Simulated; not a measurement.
# IrO2: the effect of Hubbard term

IrO2:

```
Ir O
1.0
     4.90337    0.00000    0.00000
     0.00000    4.90337    0.00000
     0.00000    0.00000    4.90337
Ir O
4 8
Direct
  0.00000 0.00000 0.00000
  0.00000 0.50000 0.50000
  0.50000 0.00000 0.50000
  0.50000 0.50000 0.00000
  0.34987 0.34987 0.34987
  0.65013 0.84987 0.15013
  0.15013 0.65013 0.84987
  0.84987 0.15013 0.65013
  0.65013 0.65013 0.65013
  0.34987 0.15013 0.84987
  0.84987 0.34987 0.15013
  0.15013 0.84987 0.34987
```

Measurements of this composition are mostly on another form, of space group No. 136.

Alike in all runs:

- Program: an electronic-structure code
- Task: single point
- Functional: PBEsol
- Potentials or basis: built-in PAW
- Cutoff: 420 eV (not typed: the program's choice for these potentials)
- k mesh: 5 × 5 × 5
- Occupations: fermi-dirac, width 0.05 eV
- Spin: no spin polarisation
- Hubbard projectors: ortho-atomic (the default)
- Double counting: fll (the default)

Question: One run gave: pressure -7.3 GPa; largest force 0.01 eV/Å. Which Hubbard term did it use?
A. Ir d U = 8 eV
B. Ir d U = 6 eV
C. Ir d U = 3 eV
D. Ir d U = 5 eV
E. Ir d U = 2 eV

Answer: E.

| Hubbard term | pressure (GPa) | largest force (eV/Å) |
| --- | --- | --- |
| none | -8.0 | 0.07 |
| Ir d U = 2 eV | -7.3 | 0.01 |
| Ir d U = 3 eV | -6.6 | 0.03 |
| Ir d U = 4 eV | -5.8 | 0.08 |
| Ir d U = 5 eV | -4.8 | 0.13 |
| Ir d U = 6 eV | -3.5 | 0.19 |
| Ir d U = 8 eV | -0.4 | 0.33 |

Caveats: the PAW data sets come from PBE, with cores solved anew for the run's functional, which leaves a small shift of forces and pressure; U without spin polarisation on a metal has little footing (some runs).

Wall times with 12 atoms in the input: PBEsol single point, 1.9 s; PBEsol+U single point (6 runs), 2.9 to 3.5 s each. They ran on 4 threads of Arm Neoverse V1. Launch command: `dft run input.yaml --threads 4 --pin off --max-ram 11264MiB --backend cpu --events-out ev --progress --plain --runs-dir out`. This isn't a like-for-like benchmark. The hosts were shared, and the program was a development build.
